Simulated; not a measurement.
## Relaxing an invented GePd structure

Theory: DFT PBE, scalar-relativistic, plane waves, PAW. Cutoff 420 eV, Gaussian smearing, Γ-centred meshes. Cell and atoms relax first on a coarse mesh and then on a finer one. In between, the cell is made exact in the group found at 0.06 Å. In metals the finer mesh still leaves noise of several meV/atom or more. The steps can't lower the symmetry of their start. No spin polarisation in the relaxation; trial moments died out in a coarse test.

The guess for GePd was made by a generator: species swapped into a database cell of WN (P-6m2, No. 187), with Ge on the W sites and Pd on the N sites. Lengths were set from tabulated atomic sizes, so they are only a guess.

```xyz
2
Lattice="3.1939 0.0000 0.0000 -1.5969 2.7660 0.0000 0.0000 0.0000 3.1276" Properties=species:S:1:pos:R:3 pbc="T T T"
Ge    0.0000    1.8440    1.5638
Pd    0.0000    0.0000    0.0000
```

Energies over the elements count from the elements' standard structures at the same level, with no fitted energy shifts.

Question: Describe the relaxed structure.

Answer: The symmetry stays P-6m2 (No. 187). The end has the tungsten carbide type. The volume per atom grows by 27.3 %, from 13.8 to 17.6 Å³. The shortest distance goes from 2.42 Å (Ge–Pd) to 2.60 Å (Ge–Pd). The ratio c/a of the conventional cell changes by a factor of 0.79. The energy falls by about 0.39 eV/atom (the start's value is from the coarse mesh). Conventional cell: a = 3.737 Å, c = 2.908 Å. Ge has 6 Pd at 2.60 Å and 2 Ge at 2.91 Å; around Pd lie 6 Ge at 2.60 Å and 2 Pd at 2.91 Å.

```xyz
2
Lattice="3.7374 0.0000 0.0000 -1.8687 3.2367 0.0000 0.0000 0.0000 2.9082" Properties=species:S:1:pos:R:3 pbc="T T T"
Ge    0.0000    2.1578    1.4541
Pd    0.0000    0.0000    0.0000
```

Question: Give its energy and gap.

Answer:

- Formation energy: −0.27 eV/atom
- Gap on the 18×18×18 mesh of the 2-atom cell: 0 eV (a metal)

The last run used Gaussian smearing of 0.10 eV. Symmetry constrained the relaxation, so the result can be a saddle point. In all, the 3 runs took 3.7 min on 1 thread of Intel(R) Xeon(R) Platinum 8259CL CPU @ 2.50GHz (Skylake/Cascade Lake), with other jobs on the host. Another cell of GePd relaxed alike, in Pnma (a cell as deposited in COD), lies 189 meV/atom lower, so this cell isn't the stable form at this level.
